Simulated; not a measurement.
## NaBi: single point with PBE

Crystal: NaBi.

```
Bi Na
1.0
     3.40520    0.00000    0.00000
     0.00000    3.40520    0.00000
     0.00000    0.00000    4.86714
Bi Na
1 1
Direct
  0.00000 0.00000 0.00000
  0.50000 0.50000 0.50000
```

The cell is a database's computed one.

```json
{
  "Program": "unnamed code",
  "Task": "single point",
  "Functional": "PBE",
  "Potentials or basis": "all-electron LAPW, scalar-relativistic",
  "Cutoff": "163 eV (chosen from the basis error)",
  "Basis error allowed": "0.001 eV/atom",
  "k mesh": "8 × 8 × 6",
  "Occupations": "gaussian, width 0.018 eV",
  "Spin": "no spin polarisation"
}
```

```json
{
  "Pressure": "0.9 GPa",
  "Band gap on the k mesh": "none (metal or under the smearing width)"
}
```

Stress tensor (GPa, compression positive):
```
0.96 0.00 0.00
0.00 0.96 0.00
0.00 0.00 0.63
```

Levels at points of the mesh, in eV from the Fermi level:
```
              k point  band 19  band 20  band 21  band 22  band 23  band 24  band 25  band 26  band 27  band 28
   (0.00, 0.00, 0.00)   -22.37   -22.37   -11.85    -1.93     0.52     3.03     3.03     6.30     6.83    11.39
  (0.00, 0.00, -0.50)   -22.37   -22.37   -11.66    -4.14     3.20     3.20     6.25     6.51     7.99     8.30
  (0.00, -0.50, 0.00)   -22.36   -22.32   -10.27    -4.24    -0.24     3.10     4.63     4.64     4.70     9.38
 (0.00, -0.50, -0.50)   -22.36   -22.32   -10.16    -3.87    -2.01     1.40     4.88     8.53     9.35     9.70
 (-0.50, -0.50, 0.00)   -22.32   -22.32    -8.77    -2.48    -2.48     1.60     2.49     5.73     6.42     6.42
(-0.50, -0.50, -0.50)   -22.32   -22.31    -8.65    -2.26    -2.26    -0.14     3.12     3.62     3.62     5.71
```

It took 13 s on 1 thread of Arm Neoverse V2 (shared host), peak memory 0.36 GiB.

Caveat: spin-orbit coupling is left out, which moves the levels of the heavy elements.
